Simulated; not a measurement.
input.yaml

```yaml
crystal:
  lattice:
    - [4.7117317749, 0.0, 0.0]
    - [0.0, 4.7117317749, 0.0]
    - [0.0, 0.0, 4.7117317749]
  atoms:
    - { symbol: Be, position: [0.8461152471, 0.8461152471, 0.8461152471] }
    - { symbol: Be, position: [0.6538847529, 0.1538847529, 0.3461152471] }
    - { symbol: Be, position: [0.3461152471, 0.6538847529, 0.1538847529] }
    - { symbol: Be, position: [0.1538847529, 0.3461152471, 0.6538847529] }
    - { symbol: Au, position: [0.1548561807, 0.1548561807, 0.1548561807] }
    - { symbol: Au, position: [0.3451438193, 0.8451438193, 0.6548561807] }
    - { symbol: Au, position: [0.6548561807, 0.3451438193, 0.8451438193] }
    - { symbol: Au, position: [0.8451438193, 0.6548561807, 0.3451438193] }
basis:
  ecutwfc: 500
kpoints:
  mp_grid: { grid: [8, 8, 8] }
  band_path:
    path:
      - [[0.0, 0.0, 0.0], [0.0, 0.5, 0.0], [0.5, 0.5, 0.0], [0.0, 0.0, 0.0], [0.5, 0.5, 0.5], [0.0, 0.5, 0.0]]
      - [[0.5, 0.5, 0.5], [0.5, 0.5, 0.0], [0.5, 0.0, 0.0]]
    npoints: 14
hamiltonian:
  xc: r2scan
scf:
  occupations: { method: gaussian, width: 0.1 }
  n_extra_bands: 20
output:
  forces: true
  stress: true
  eigenvalues: true
  populations: true
  dos: { projected: true, de: 0.02, nscf_kmesh: { grid: [12, 12, 12] } }
  bader: true
  write_density: true
  write_potential: true
  elf: true
  volumetric_format: npy
```

Launched with
```bash
dft run input.yaml --threads 2 --pin off --max-ram 5120MiB --backend cpu --events-out ev --progress --plain --runs-dir out
```

Computed with DFT r2SCAN, scalar-relativistic, plane waves, PAW.

From the run's log, abridged (final results; tables in files aren't shown):

```
SCF 1 converged in 7 iterations: F = -53028.437996 eV  dr2 = 5.61e-8
SCF converged after 7 iterations
Free energy (F): -53028.437996 eV
Harris-Foulkes:  -53028.437996 eV  (|F-HF|=6.22e-8)
Internal energy: -53028.428328 eV  (E = F + TS)
E sigma→0 (E₀):  -53028.433162 eV
Entropy (-TS):   -0.009668 eV (-1.209 meV/atom)
Fermi energy:    16.163654 eV
--- Per-component energies (eV) ---
  E_band       = -1219.916024
  E_kinetic    = 2489.408259
  E_local      = -9069.829246  (includes V_loc(G=0)·N_el)
  E_nonlocal   = 305.408117
  E_hartree    = 3890.754743
  E_xc         = -949.459689
  E_vxc        = -1323.030107  (∫ρ·V_xc dr)
  E_paw        = -39159.497637  (= ΣΔE_a)
  E_vpaw       = -1493.695129  (= ΣTr[D̂ρ^β])
  E_aug_tail   = 0.003126  (compensation charges beyond the density's cutoff)
  E_vtau       = 90.299582  (kinetic-family band-sum trace: ∫τ·v_τ [+ j·A + Jᵃ·Aᵃ] dr)
  E_ewald      = -10534.462596
  E_core_change = -0.753403  (= ΣΔE_core)
  E_smearing   = -0.009668  (= −TS)
--- Forces (eV/Å), atoms counted from 1 ---
  atom   1  Be    -0.00042579    -0.00042579    -0.00042579
  atom   2  Be     0.00042579     0.00042579    -0.00042579
  atom   3  Be    -0.00042579     0.00042579     0.00042579
  atom   4  Be     0.00042579    -0.00042579     0.00042579
  atom   5  Au    -0.01655355    -0.01655355    -0.01655355
  atom   6  Au     0.01655355     0.01655355    -0.01655355
  atom   7  Au    -0.01655355     0.01655355     0.01655355
  atom   8  Au     0.01655355    -0.01655355     0.01655355
--- Stress (GPa, compression-positive) ---
       -2.554200       0.000000       0.000000
        0.000000      -2.554200       0.000000
        0.000000       0.000000      -2.554200
  P = ⅓ Tr σ = -2.5542 GPa (-25.542 kbar)
--- Band table (eV; the first three rows and the last of 45) ---
  k-point 0: bands = ["-92.5851", "-92.5774", "-92.5774", "-92.5774", "-43.4500", "-43.4500", "-43.4500", "-43.4263", "-43.4263", "-43.4263", "-43.3785", "-43.3728", "-43.3728", "-43.3424", "-43.3424", "-43.3424", "5.0105", "8.5818", "8.5818", "8.5818", "9.3948", "9.3948", "9.3948", "9.7808", "9.7808", "9.7808", "9.9757", "10.5420", "10.5420", "10.8128", "10.8128", "10.8128", "11.6548", "11.6548", "11.6548", "12.3330", "12.3330", "13.7833", "13.7833", "13.7833", "15.6797", "15.6797", "15.6797", "20.7283", "20.7283", "21.0775", "21.0775", "21.0775", "21.8173", "21.8173", "21.8173", "22.7051", "23.1899", "23.1899", "23.1899", "25.4676", "27.4217", "27.4217", "27.4217", "28.3568", "28.3568", "2 ...
  k-point 1: bands = ["-92.5848", "-92.5783", "-92.5773", "-92.5768", "-43.4554", "-43.4511", "-43.4434", "-43.4357", "-43.4289", "-43.4133", "-43.3805", "-43.3718", "-43.3703", "-43.3438", "-43.3438", "-43.3423", "5.1321", "8.4967", "8.5887", "8.6018", "9.3255", "9.3443", "9.4831", "9.6514", "9.6700", "10.0657", "10.2194", "10.3023", "10.4514", "10.4641", "10.8814", "11.0643", "11.5196", "11.6796", "11.8690", "12.2770", "12.3305", "12.9566", "13.8086", "14.4096", "15.2418", "15.6034", "16.7720", "20.1003", "20.1634", "20.1909", "20.6197", "21.2737", "21.9784", "22.0589", "22.3069", "22.8151", "23.1120", "23.8190", "24.1571", "25.3012", "26.8841", "27.3392", "27.3453", "28.0657", "28.9707",  ...
  k-point 2: bands = ["-92.5842", "-92.5794", "-92.5771", "-92.5765", "-43.4578", "-43.4536", "-43.4468", "-43.4353", "-43.4297", "-43.3994", "-43.3862", "-43.3696", "-43.3644", "-43.3476", "-43.3463", "-43.3436", "5.4915", "8.2353", "8.5850", "8.5985", "9.1432", "9.2630", "9.6226", "9.6860", "9.8913", "9.9447", "9.9844", "10.2352", "10.2811", "10.6130", "10.7949", "11.2781", "11.3855", "11.8436", "12.0387", "12.1253", "12.1906", "12.6032", "13.9705", "14.4318", "15.4209", "15.4532", "17.7617", "19.0898", "19.3732", "19.5336", "20.2093", "21.4284", "22.1650", "22.1808", "22.3431", "23.4735", "23.5976", "24.5123", "24.7675", "25.3051", "26.4236", "27.2295", "28.2209", "28.3391", "28.9434", "2 ...
  k-point 44: bands = ["-92.5793", "-92.5793", "-92.5793", "-92.5793", "-43.4555", "-43.4555", "-43.4555", "-43.4555", "-43.3930", "-43.3930", "-43.3930", "-43.3930", "-43.3467", "-43.3467", "-43.3467", "-43.3467", "8.2853", "8.2853", "8.2853", "8.2853", "9.7032", "9.7032", "9.7032", "9.7032", "9.7220", "9.7220", "9.7220", "9.7220", "10.6586", "10.6586", "10.6586", "10.6586", "11.7668", "11.7668", "11.7668", "11.7668", "12.5493", "12.5493", "12.5493", "12.5493", "14.3557", "14.3557", "14.3557", "14.3557", "23.5549", "23.5549", "23.5549", "23.5549", "23.6986", "23.6986", "23.6986", "23.6986", "26.0961", "26.0961", "26.0961", "26.0961", "28.0353", "28.0353", "28.0353", "28.0353", "29.4180", "2 ...
--- Löwdin populations: 8 sites ---
  site symbol q [e]
     0     Be      1.0647
     1     Be      1.0647
     2     Be      1.0647
     3     Be      1.0647
     4     Au     19.0834
     5     Au     19.0834
     6     Au     19.0834
     7     Au     19.0834
  spilling = 0.040566 (of n_electrons = 84.000000)
--- Bader charges: 8 sites ---
  site symbol charge [e]  shift [e]
     0     Be      1.5649     0.0003
     1     Be      1.5649     0.0003
     2     Be      1.5649     0.0003
     3     Be      1.5649     0.0003
     4     Au     -1.5649     0.0003
     5     Au     -1.5649     0.0003
     6     Au     -1.5649     0.0003
     7     Au     -1.5649     0.0003
  estimated error of the sums over rays = 5.1e-4 e
```

The calculation finished and met its thresholds.

Time: 2.5 min on 2 threads of Arm Neoverse V2 (shared host), peak memory 0.95 GiB.

Spin–orbit coupling is left out, which can shift energies with elements as heavy as these.